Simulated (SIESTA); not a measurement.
# Fe2O3 (Hematite) under changes of volume

One of the cells (10.091 Å³/atom); the others are scaled copies at fixed shape and fractional positions:

```xyz
10
Lattice="2.5190 1.4543 4.5907 -2.5190 1.4543 4.5907 0.0000 -2.9087 4.5907" Properties=species:S:1:pos:R:3 pbc="T T T"
Fe    0.0000    0.0000    4.8932
Fe    0.0000    0.0000    1.9928
Fe    0.0000    0.0000    8.8788
Fe    0.0000    0.0000   11.7792
O     0.7706   -1.5740    8.0337
O    -1.7484    0.1197    8.0337
O     0.9779    1.4543    8.0337
O    -0.7706    1.5740    5.7383
O     1.7484   -0.1197    5.7383
O    -0.9779   -1.4543    5.7383
```

| Property | Result |
| --- | --- |
| Program | SIESTA 5.4.2 |
| Functional | PBE |
| Potentials or basis | SG15 1.2 (PBE files) or PseudoDojo by element |
| Basis | DZP (energy shift 0.002 Ry) |
| Grid cutoff | 800 Ry |
| Energy shift | 0.002 Ry |
| k mesh | 5 × 5 × 5 |
| Occupations | fermi-dirac, width 0.05 eV |
| Spin | collinear spin, ferromagnetic start |
| Starting moments | [3.0, 3.0, 3.0, 3.0, 0.0, 0.0, 0.0, 0.0, 0.0, 0.0] μB |

```csv
volume (Å³/atom),energy over the lowest point (meV/atom),pressure (GPa),moment (μB per cell),largest force (eV/Å)
9.485,8.92,4.5,11.16,1.087
9.687,?,?,?,?
9.889,1.88,2.0,13.82,0.822
10.091,0.00,0.2,14.75,0.658
10.293,1.20,-2.3,15.43,0.512
10.494,5.47,-4.5,16.01,0.420
10.696,12.48,-6.5,16.53,0.344
```

Q: What does the run at 9.687 Å³/atom give?

A: Energy over the lowest point 4.67 meV/atom; pressure 2.6 GPa; moment 12.29 μB per cell; largest force 0.986 eV/Å.

Worked out: A Birch-Murnaghan fit of order 3 (a polynomial in V^(-2/3)) to the other rows has its minimum at 10.12 Å³/atom with B0 = V·E''(V) = 100 GPa (rough, since the energies scatter) at fixed shape and positions, which overstates the stiffness. It gives 4.86 meV/atom at 9.687 Å³/atom, against the run's 4.67, and -dE/dV = 3.0 GPa, against 2.6. A parabola through the other rows of the moment, of slope 6.31 μB per Å³/atom there, gives 12.57 μB, against the run's 12.29.

Energies are extrapolated to zero smearing.

Caveats: semicore shells carry a single zeta, which can move pressures by several GPa and volumes by a few percent; the basis of atomic orbitals isn't converged, which shifts pressures, moduli and gaps; only a ferromagnetic start was run, and an antiferromagnetic order may lie lower in energy; forces of over 1 eV/Å show positions far from the minimum, so gaps and moduli don't describe the material at rest (some runs).

Run times: 7 timed runs behind this (PBE single point; inputs of 10 atoms) took 5.3 to 9 min of wall time each (median 5.7 min), on one thread of Arm Neoverse V1. Launch command of the longest: `siesta < Fe2O3.fdf > Fe2O3.out 2>&1`. The hosts were shared with other jobs, which can slow a run.
